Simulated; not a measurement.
Crystal: ZrSeS.

```
CELL_PARAMETERS angstrom
3.75002 0.00000 0.00000
-1.87501 3.24762 0.00000
0.00000 0.00000 6.23482
ATOMIC_POSITIONS crystal
Zr 0.00000 0.00000 0.01251
Se 0.66667 0.33333 0.75338
S 0.33333 0.66667 0.23411
```

The cell comes from a database or a generator and needn't be the stable form of this composition.

A run of the program on this cell left the log below. Logs are shortened: lines on timing, memory, paths and dates and some standing lists are left out, and cuts for length are marked.

```text
Warning: RAYON_NUM_THREADS=2 ignored (pool sized by the plan → 2); use --threads N
Engine: dft, x86_64-unknown-linux-gnu
Pseudopotentials: kind: paw
Pseudopotential: Zr, paw, valence charge 12, recommended cutoff 420 eV (normal), Zr.paw
Pseudopotential: Se, paw, valence charge 16, recommended cutoff 420 eV (normal), Se.paw
Pseudopotential: S, paw, valence charge 6, recommended cutoff 420 eV (normal), S.paw
Functional definition: PBEsol
  exchange = pbesol_x
  correlation = pbesol_c
Crystal: 3 atoms, lattice volume = 75.932 Å³
Basis set: ecut = 420 eV, 1521 PW (Γ), exchange–correlation on 54×54×90 points (8 copies of the dense FFT grid, shifted against one another)
Bands: 21, of which v1, the nominal top of the filled ones, is band 17 counted from 1 (16 counted from 0)
Symmetry: 6 space group operations
Space group: P3m1 (ITA 156), of the structure as read, at distance tolerance 4.2e-5 Å
k-points: 40 of 320 (time reversal used)
Non-local potential: Zr, projectors of the file, l = 0: 3, l = 1: 2, l = 2: 2, l = 3: 2
Non-local potential: Se, projectors of the file, l = 0: 2, l = 1: 2, l = 2: 3, l = 3: 1
Non-local potential: S, projectors of the file, l = 0: 2, l = 1: 2, l = 2: 2
PAW form: soft (Blöchl's): semilocal exchange-correlation on the pseudo side does not see the compensation charge
PAW frozen core: Zr, regenerated for the run's functional, and the local potential with it (the file was generated under x = pbe(κ = 0.804, μ = 0.2195149727645171), c = pbe(β = 0.06672455060314922))
PAW frozen core: Se, regenerated for the run's functional, and the local potential with it (the file was generated under x = pbe(κ = 0.804, μ = 0.2195149727645171), c = pbe(β = 0.06672455060314922))
PAW frozen core: S, regenerated for the run's functional, and the local potential with it (the file was generated under x = pbe(κ = 0.804, μ = 0.2195149727645171), c = pbe(β = 0.06672455060314922))
PAW one-centre angular grid: Zr, 590 points (default); XC on 64 Gauss nodes
PAW one-centre angular grid: Se, 590 points (default); XC on 64 Gauss nodes
[... 95 lines left out ...]
SCF converged after 7 iterations
Free energy (F): -10442.120572 eV
Harris-Foulkes:  -10442.120572 eV  (|F-HF|=1.82e-12)
Internal energy: -10442.120265 eV  (E = F + TS)
E sigma→0 (E₀):  -10442.120418 eV
Entropy (-TS):   -0.000306 eV (-0.102 meV/atom)
Fermi energy:    8.548070 eV
--- Per-component energies (eV) ---
  E_band       = -525.662329
  E_kinetic    = 558.981417
  E_local      = -3799.562497  (includes V_loc(G=0)·N_el)
  E_nonlocal   = -484.669039
  E_hartree    = 1722.012488
  E_xc         = -360.963282
  E_vxc        = -377.107883  (∫ρ·V_xc dr)
  E_paw        = -5351.165257  (= ΣΔE_a)
  E_vpaw       = 132.671272  (= ΣTr[D̂ρ^β])
  E_aug_tail   = -0.000573  (compensation charges beyond the density's cutoff)
  E_ewald      = -2727.989642
  E_core_change = 1.236120  (= ΣΔE_core)
  E_smearing   = -0.000306  (= −TS)
  E_closure    = 0.000000  (closes the sum)
  Σ components = -10442.120572   (vs F -10442.120572, Δ=0.00e0)
--- Forces (eV/Å), atoms counted from 1 ---
  atom   1  Zr     0.00000000     0.00000000    -0.00327695
  atom   2  Se    -0.00000000    -0.00000000     0.00253933
  atom   3  S      0.00000000     0.00000000     0.00073840
  max |Σ_I F_I| component: 7.75e-7 eV/Å
--- Stress (GPa, compression-positive) ---
       -0.008278      -0.000000      -0.000000
        0.000000      -0.008278       0.000000
       -0.000000       0.000000      -0.023842
  P = ⅓ Tr σ = -0.0135 GPa (-0.135 kbar)
--- Band table (eV; the first three rows and the last of 40) ---
  k-point 0: bands = ["-40.8042", "-38.4140", "-38.4140", "-38.4073", "-38.4073", "-38.4047", "-18.9110", "-18.7668", "-18.7668", "-4.8725", "-3.4531", "3.4479", "5.3602", "5.3602", "8.1710", "8.3612", "8.3612", "9.5237", "9.5237", "10.0955", "12.8499"]
  k-point 1: bands = ["-40.8042", "-38.4140", "-38.4140", "-38.4073", "-38.4073", "-38.4047", "-18.9112", "-18.7668", "-18.7668", "-4.7917", "-3.5829", "3.7424", "5.3738", "5.3738", "7.4764", "8.3033", "8.3033", "9.5123", "9.5123", "10.3404", "12.9920"]
  k-point 2: bands = ["-40.8042", "-38.4140", "-38.4140", "-38.4073", "-38.4073", "-38.4047", "-18.9116", "-18.7668", "-18.7668", "-4.6131", "-3.8373", "4.4236", "5.3964", "5.3964", "6.3784", "8.2128", "8.2128", "9.4931", "9.4931", "10.5182", "13.2359"]
  k-point 39: bands = ["-40.7849", "-38.4138", "-38.4123", "-38.4072", "-38.4070", "-38.4042", "-18.9779", "-18.9056", "-18.8440", "-3.6642", "-3.4228", "4.1321", "4.5223", "5.1888", "5.8600", "6.1610", "6.5344", "9.9688", "10.8431", "10.9879", "13.0147"]
--- Relaxed structure (6 steps of the walk, 6 accepted, 1 SCFs on fresh bases) ---
  F+E_penalty+E_count = -10442.12057156 eV   max|allowed force component| = 3.277e-3 eV/Å   (the final SCF, on the basis selected at the relaxed cell)
  cell:  # Å, volume = 70.7065 Å³
    - [3.6802191823462604, -2.833020627611552e-11, -9.551135008646593e-33]
    - [-1.8401095911485956, 3.1871633034208218, 4.578626419677137e-33]
    - [-1.5879796703535722e-32, -3.780903977032316e-34, 6.028111630055057]
  atoms:
    - { symbol: Zr, position: [4.501675271694489e-34, 2.7262854346284307e-34, 0.013260877897195168] }
    - { symbol: Se, position: [0.6666666666666666, 0.33333333333333326, 0.7417285297444154] }
    - { symbol: S, position: [0.33333333333333326, 0.6666666666666665, 0.24501060235838945] }
```

**Question.** Write the input and the command behind it.

**Answer.** Relaxation of cell and atoms with PBEsol, no spin polarisation. The files as run (others can give the same):

input.yaml
```yaml
crystal:
  lattice:
    - [3.7500238339, 0.0, 0.0]
    - [-1.8750119169, 3.2476159049, 0.0]
    - [0.0, 0.0, 6.2348208942]
  atoms:
    - { symbol: Zr, position: [0.0, 0.0, 0.01250955] }
    - { symbol: Se, position: [0.6666666667, 0.3333333333, 0.75337843] }
    - { symbol: S, position: [0.3333333333, 0.6666666667, 0.23411203] }
hamiltonian:
  xc: pbesol
  pseudopotentials: { kind: paw }
kpoints:
  mp_grid: { grid: [8, 8, 5] }
scf:
  occupations: { method: fermi_dirac, width: 0.05 }
output:
  forces: true
  stress: true
  eigenvalues: true
relax:
  f_tol: 0.01
  max_steps: 40
  cell: { stress_tol: 0.05 }
```

Potentials or basis: built-in PAW.
Launch:
```sh
$ dft run input.yaml --threads 2 --pin off --max-ram 5632MiB --backend cpu --events-out ev --progress --plain --runs-dir out
```

Caveat: odd divisions of the mesh miss points on the zone boundary, where band edges often lie, so the gap on the mesh can be too wide; the plane-wave basis is chosen anew once the cell has moved, so the energies of steps on either side of that aren't comparable; this functional lacks dispersion, which binds the layers, so the pressure and a relaxed spacing across them are unreliable; the PAW data sets come from PBE, with cores solved anew for the run's functional, which leaves a small shift of forces and pressure.

Timing: the PBEsol cell relaxation behind this (3 atoms in its input) took 90 s of wall time on 2 threads of Intel Xeon at 2.5 GHz (Skylake/Cascade Lake), with a peak memory of 0.46 GiB. The host was shared with other jobs. The program was a development build.
